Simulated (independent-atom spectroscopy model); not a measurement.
Simulated for a thin foil from relativistic binary-encounter-Bethe cross sections with tabulated yields, Coster-Kronig feeding and branching; no absorption or detector response. Only a fixed set of main lines is modelled (Kα, Kβ; from Sc Lℓ, Lη, Lα, Lβ1-4,6,15, Lγ1-3; from Gd Mα and Mβ, which are rough), and Siegbahn partners within 80 eV are merged at their weighted mean. Lines under 0.5 % are left out. Conditions: 200 keV beam, spectrum up to 40 keV.

Question: Which composition gives this spectrum?

| energy (keV) | relative intensity |
| --- | --- |
| 0.884 | 1.5 |
| 0.907 | 0.53 |
| 1.012 | 26.4 |
| 1.035 | 10.3 |
| 1.037 | 1.3 |
| 1.068 | 0.50 |
| 1.107 | 1.4 |
| 1.188 | 27.0 |
| 1.219 | 11.4 |
| 1.291 | 1.5 |
| 2.307 | 100.0 |
| 2.464 | 6.2 |
| 2.634 | 2.1 |
| 2.806 | 0.62 |
| 2.984 | 55.0 |
| 3.151 | 20.9 |
| 3.223 | 5.1 |
| 3.348 | 5.0 |
| 3.520 | 2.0 |
| 3.747 | 0.93 |
| 8.631 | 24.7 |
| 9.572 | 3.4 |
| 9.876 | 22.7 |
| 10.980 | 3.3 |
| 21.990 | 6.5 |
| 22.163 | 12.2 |
| 24.932 | 3.3 |
| 25.456 | 0.57 |

In this model the signal per atom, relative to the largest, is 0.958 for the peak at 1.012, 0.982 for the peak at 1.188, 0.908 for the peak at 2.307, 1.00 for the peak at 2.984.

A. Zn₂Ag₄GeS₄
B. ZnAg₂GeS₄
C. Zn₂Ag₄Ge₃S₈
D. Zn₂Ag₃Ge₂S₄

Answer: B. Assignments: 0.884 Zn Lℓ, 0.907 Zn Lη, 1.012 Zn Lα1,2, 1.035 Zn Lβ1, 1.037 Ge Lℓ, 1.068 Ge Lη, 1.107 Zn Lβ3,4, 1.188 Ge Lα1,2, 1.219 Ge Lβ1, 1.291 Ge Lβ3,4, 2.307 S Kα1,2, 2.464 S Kβ1,3, 2.634 Ag Lℓ, 2.806 Ag Lη, 2.984 Ag Lα1,2, 3.151 Ag Lβ1, 3.223 Ag Lβ3,4, 3.348 Ag Lβ2,15, 3.520 Ag Lγ1, 3.747 Ag Lγ2,3, 8.631 Zn Kα1,2, 9.572 Zn Kβ1,3, 9.876 Ge Kα1,2, 10.980 Ge Kβ1,3, 21.990 Ag Kα2, 22.163 Ag Kα1, 24.932 Ag Kβ1,3, 25.456 Ag Kβ2. Intensity over signal per atom gives Zn 26.4/0.958 ≈ 28, Ge 27.0/0.982 ≈ 28, S 100.0/0.908 ≈ 110, Ag 55.0/1.00 ≈ 55, in the ratio 1 : 1 : 4 : 2.
